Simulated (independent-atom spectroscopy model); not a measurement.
RbSmO₂: X-ray fluorescence

Material: RbSmO₂, density 6.098 g/cm³ (from a cell in the Crystallography Open Database). Simulated primary fluorescence of a thick homogeneous sample (Sherman equation, xraylib cascade cross sections); no secondary enhancement or detector response. Only a fixed set of main lines is modelled (Kα, Kβ; from Sc Lℓ, Lη, Lα, Lβ1-4,6,15, Lγ1-3; from Gd Mα and Mβ, which are rough), and Siegbahn partners within 80 eV are merged at their weighted mean. Lines under 1 keV or 0.3 % are left out.

Input settings:

```yaml
task: "xrf"
elements: ["Rb", "Sm", "O"]
counts: [1, 1, 2]
density: 6.098   # g/cm^3
photon_energy: 15.0   # keV
incidence_angle: 90   # deg
take_off_angle: 30   # deg
```

Conditions: 15 keV photons, incidence 90°, take-off 30° from the surface.

```
energy (keV)  assignment  relative intensity  depth (μm)
       4.993       Sm Lℓ                 3.1         2.4
       5.589       Sm Lη                 1.5         3.1
       5.633    Sm Lα1,2               100.0         3.2
       6.196      Sm Lβ4                12.1         4.0
       6.206      Sm Lβ1                74.3         4.0
       6.317      Sm Lβ3                18.4         4.1
       6.370      Sm Lβ6                 1.2         4.2
       6.587   Sm Lβ2,15                23.8         4.5
       7.183      Sm Lγ1                 9.4         2.9
       7.482    Sm Lγ2,3                 4.6         2.5
```

The depth is the 1/e sampling depth of each line in this geometry.

No peak is listed for Rb, O: its lines are not excited, lie outside the range or fall under the cut.
